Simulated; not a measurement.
A run of the program:

Contents of input.yaml:

```yaml
crystal:
  lattice:
    - [3.864, 0.0, 0.0]
    - [0.0, 3.864, 0.0]
    - [0.0, 0.0, 3.864]
  atoms:
    - { symbol: Pt, position: [0.5, 0.5, 0.0] }
    - { symbol: Pt, position: [0.5, 0.0, 0.5] }
    - { symbol: Pt, position: [0.0, 0.5, 0.5] }
    - { symbol: Fe, position: [0.0, 0.0, 0.0], spin: 3.0 }
hamiltonian:
  xc: r2scanh
  pseudopotentials: { kind: paw }
magnetization:
  spin_polarized: true
kpoints:
  mp_grid: { grid: [4, 4, 4] }
scf:
  occupations: { method: fermi_dirac, width: 0.05 }
output:
  forces: true
  stress: true
  eigenvalues: true
```

Potentials or basis: built-in PAW.

Command:

```console
$ dft run input.yaml --threads 2 --pin off --max-ram 5632MiB --backend cpu --events-out ev --progress --plain --runs-dir out
```

Hardware: 2 threads of Intel(R) Xeon(R) Platinum 8375C CPU @ 2.90GHz (Ice Lake) (shared host).

Problem. How long does it take, and how much memory?

Solution. It took 80 s on 2 threads of Intel(R) Xeon(R) Platinum 8375C CPU @ 2.90GHz (Ice Lake), with other jobs on the host, peak memory 1.3 GiB. Counts: scf iterations 55, plane waves 1419, k points 10, bands 44.
